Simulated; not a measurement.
**Charge transition levels of the Ba on the Cd site in CdTe, term by term**

Computed with DFT PBE, scalar-relativistic, plane waves, PAW. (420 eV cutoff, 2×2×2 k-mesh, shifted by half a step, Gaussian smearing of 0.01 eV, collinear spin in charge +1, -1 alone)

Host crystal, relaxed:

```
Cd Te
1.0
     0.00000    3.30963    3.30963
     3.30963    0.00000    3.30963
     3.30963    3.30963    0.00000
Cd Te
1 1
Direct
  0.00000 0.00000 0.00000
  0.25000 0.25000 0.25000
```

The Ba on the Cd site was set at (0.000, 0.000, 0.000) of the host cell, in a supercell of 32 sites (1160 Å³), relaxed at fixed cell in each charge q. The host's Kohn–Sham gap is 0.58 eV and its static dielectric constant 12.6 (mean). For each charge: the supercell's free energy over the neutral one with q electrons exchanged at the valence band top, F(q) − F(0) + qE_v; the image-charge term; and the term that aligns the potential far from the defect with the host's.

Spin-orbit coupling is left out, which matters for the bands and energies of heavy elements.

```json
{"q": "+1", "F(q) − F(0) + qE_v (eV)": "0.077", "image charge (eV)": "0.157", "alignment (eV)": "0.086"}
{"q": "0", "F(q) − F(0) + qE_v (eV)": "0.000", "image charge (eV)": "0.000", "alignment (eV)": "0.000"}
{"q": "-1", "F(q) − F(0) + qE_v (eV)": "2.021", "image charge (eV)": "0.157", "alignment (eV)": "-0.211"}
```

Task: Add the terms and find the levels between neighbouring charges, ε(q/q′) = [A(q′) − A(q)]/(q − q′), with and without the two corrections.

Result: A(q): 0.320 eV for +1, 0.000 eV for 0, 1.967 eV for -1.
```tsv
level	corrected (eV over E_v)	uncorrected (eV)
(+1/0)	-0.32	-0.08
(0/-1)	1.97	2.02
```

As a check, a point charge in a simple cubic cell of this volume has q²αe²/(2εL) = 0.154 q² eV (e² = 14.40 eV Å, α = 2.837, L = 10.51 Å); the shape of the real cell can change it somewhat. The term grows as q², so it pushes donor levels down and acceptor levels up. The program doubts the alignment for q = +1, -1, so levels beside it are uncertain by about that term.

Task: Which of these charges is lowest with the Fermi level at the valence band top, at mid-gap and at the conduction band bottom?

Result: The line A(q) + qE_F that lies lowest gives the charge: 0 at E_F = 0.00 eV, 0 at E_F = 0.29 eV, 0 at E_F = 0.58 eV. (+1/0) and (0/-1) fall outside this Kohn–Sham gap, so the change of charge isn't reached within it; the real gap is usually wider and may hold a localised level, while a level that comes from a carrier in the host's bands only marks the band edge and moves with it. In charge +1, -1 the cell has partly filled levels, from a carrier spread over the host's bands, a defect level that the small cell broadens into a band, or a degenerate defect level that the symmetric start can't split, so the levels beside it are doubtful. In charge +1 the extra carrier may sit in the host's bands, sampled away from their edge; a term of -0.32 eV would put the level beside it at that edge (it also undoes corrections that don't apply to a spread carrier) and isn't included above. In charge -1 the extra carrier may sit in the host's bands, sampled away from their edge; a term of -1.38 eV would put the level beside it at that edge (it also undoes corrections that don't apply to a spread carrier) and isn't included above. Charges beyond those computed could lie lower near the band edges.

Task: The neutral defect forms at -1.49 eV with atoms taken from and returned to the elements. What are the formation energies at those three Fermi levels, and what share of sites would hold the defect at 1200 K with E_F at mid-gap, if the host still stood at that temperature?

Result: E_f = E_f(0) + A(q) + qE_F = -1.49, -1.49, -1.49 eV. With E_f this low the dilute formula fails: it would go in as a solid solution, not as isolated defects, or these chemical potentials lie outside the host's range of stability. Both elements stand at their elemental potentials, a limit that the host or competing compounds often put out of reach. The small cell and the narrow Kohn–Sham gap leave errors of tenths of an eV or more.

Among the three charges computed, the neutral one is lowest across the whole Kohn–Sham gap, as expected for an isovalent substitution. Ba and Cd belong to different groups but both take the +2 state in a telluride. Ba therefore supplies the two electrons that the Te 5p-derived valence band needs, leaving neither a hole nor an extra electron. Its empty 6s and 5d states probably lie too high to form a deep acceptor level. On this evidence, Ba on this site is not expected to act as a dopant.

The formation energy of -1.49 eV mainly reflects the strong driving force for electropositive Ba metal to become a telluride, and is not a measure of solubility in CdTe. Ba²⁺ is much larger than Cd²⁺ and favours the six-fold coordination of rocksalt BaTe over a tetrahedral site, so the substitution should carry considerable strain. Equilibrium with BaTe would lower the Ba chemical potential and raise the formation energy, probably enough to keep solubility small. Whether Ba prefers the Cd site to an interstitial one remains untested.

Timing: 7 of the runs behind this needed 3.5 s to 2.2 min of wall time each (median 12 s), on 1 to 4 threads of Intel Xeon 6975P-C (Granite Rapids), where recorded. Among them: PBE single point, 12 s on 4 threads; PBE relaxation (3 runs), 95 s to 2.2 min each on 4 threads. Launch command of the longest: `dft run input.yaml --threads 4 --pin off --max-ram 10240MiB --backend cpu --events-out ev --progress --plain --runs-dir out`. Each time covers all that its run computed. Some machines were shared, and the program was a development build.
